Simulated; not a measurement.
Runs of the program on Al2Cu (Khatyrkite). It takes space group I4/mcm (No. 140, tetragonal). Conventional cell: a = 6.067 Å, b = 6.067 Å, c = 4.877 Å, α = 90.00°, β = 90.00°, γ = 90.00°. Cu (site symmetry 422) has 2 Cu at 2.44 Å and 8 Al at 2.59 Å as nearest neighbours. Al (site symmetry m2m) is surrounded by 4 Cu at 2.59 Å and 3 Al at 2.71 to 2.90 Å.

```csv
level,pressure (GPa),largest force (eV/Å)
LDA,(a),0.10
r2SCAN,-3.9,0.09
PBEsol,-3.5,(b)
PBE,-0.3,-
```

Alike in all rows: task band structure; potentials or basis all-electron LAPW, scalar-relativistic; no spin polarisation; cell as given; k mesh 7 × 7 × 7; cutoff (eV) 305; smearing fermi-dirac 0.05 eV; basis error allowed 0.002 eV/atom.

Task: Fill in the values left out.

Result: (a) -6.4; (b) 0.07.

Time and hardware: 4 timed runs behind this (inputs of 6 atoms) needed 24 to 26 s of wall time each, on 4 threads of Arm Neoverse V1. The hosts were shared, and the program was a development build.
